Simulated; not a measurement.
# A run on Sn that went wrong

The input below was meant for crystalline Sn, with PBEsol, plane waves and PAW.

```yaml
crystal:
  lattice:
    - [-1.59075, 1.59075, 2.91565]
    - [1.59075, -1.59075, 2.91565]
    - [1.59075, 1.59075, -2.91565]
  atoms:
    - { symbol: Sn, position: [0.0, 0.0, 0.0] }
basis:
  ecutwfc: 420
kpoints:
  mp_grid: { grid: [18, 18, 18] }
hamiltonian:
  xc: pbesol
  hubbard: { sites: [{ species: Fe, l: d, u_eff: 4.0 }] }
scf:
  occupations: { method: gaussian, width: 0.1 }
output:
  forces: true
  stress: true
  eigenvalues: true
```

Command:

```bash
dft run input.yaml --threads 1 --pin off --max-ram 2560MiB --backend cpu --events-out ev --progress --plain --runs-dir out
```

The program printed:

```text
Error: inconsistent input (hamiltonian.hubbard.sites[].species, crystal.atoms): hamiltonian.hubbard: Fe is not a species of this cell
```

**Question.** What is the cause?
A. A cutoff meant in rydberg typed as eV
B. A smearing that washes the moments out
C. A total moment locked at a wrong value
D. A Hubbard U on a species that isn't in the cell
E. An SCF threshold too tight for the iterations allowed

**Answer.** D. The entry names no atom of the cell. The cure is the entry removed.

Fix:

```diff
 hamiltonian:
-  hubbard: { sites: [{ species: Fe, l: d, u_eff: 4.0 }] }
```

With the mended input the run converges and gives a pressure of -4.11 GPa, no gap.

Time of the mended run: 23 s on 1 thread of Intel(R) Xeon(R) Processor @ 2.50GHz (Skylake/Cascade Lake), on a shared host, peak memory 0.45 GiB.

This form isn't the element's structure at ambient conditions.